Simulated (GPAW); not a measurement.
The system is Ti3Pt.

```
Pt Ti
1.0
     5.03000    0.00000    0.00000
     0.00000    5.03000    0.00000
     0.00000    0.00000    5.03000
Pt Ti
2 6
Direct
  0.50000 0.50000 0.50000
  0.00000 0.00000 0.00000
  0.00000 0.50000 0.25000
  0.00000 0.50000 0.75000
  0.50000 0.25000 0.00000
  0.75000 0.00000 0.50000
  0.50000 0.75000 0.00000
  0.25000 0.00000 0.50000
```

| Quantity | Value |
| --- | --- |
| Program | GPAW 26.7.0 |
| Task | relaxation of cell and atoms |
| Functional | PBEsol |
| Potentials or basis | PAW data sets generated in the run's folder for this functional |
| Cutoff | 600 eV |
| Basis | pw |
| k mesh | 5 × 5 × 5 |
| Occupations | fermi-dirac, width 0.05 eV |
| Spin | no spin polarisation |

At the start: pressure -4.7 GPa; volume 15.91 Å³/atom.

Problem. How do energy, volume and symmetry change on relaxing?

Solution. Over 3 steps the energy falls by 4.7 meV/atom and the volume is 15.45 Å³/atom (-2.9 %); space group Pm-3n (No. 223, to 0.05 Å).

Step by step:
```tsv
step	energy change (eV)	largest force (eV/Å)	pressure (GPa)	volume (Å³)
1	0.0000	0.0000	-4.67	127.26
2	-0.0074	0.0000	-4.28	126.95
3	-0.0377	0.0001	0.15	123.57
```

Final structure:
```
CELL_PARAMETERS angstrom
4.98084 0.00000 0.00000
0.00000 4.98084 0.00000
0.00000 0.00000 4.98084
ATOMIC_POSITIONS crystal
Pt 0.50000 0.50000 0.50000
Pt 0.00000 0.00000 0.00000
Ti 0.00000 0.50000 0.25000
Ti 0.00000 0.50000 0.75000
Ti 0.50000 0.25000 0.00000
Ti 0.75000 0.00000 0.50000
Ti 0.50000 0.75000 0.00000
Ti 0.25000 0.00000 0.50000
```

Caveat: the real-space grid changes only in steps as the cell moves.

The PBEsol cell relaxation behind this (8 atoms in its input) took 4.8 min on one thread of Arm Neoverse V2. The host was shared, so the time is rough.
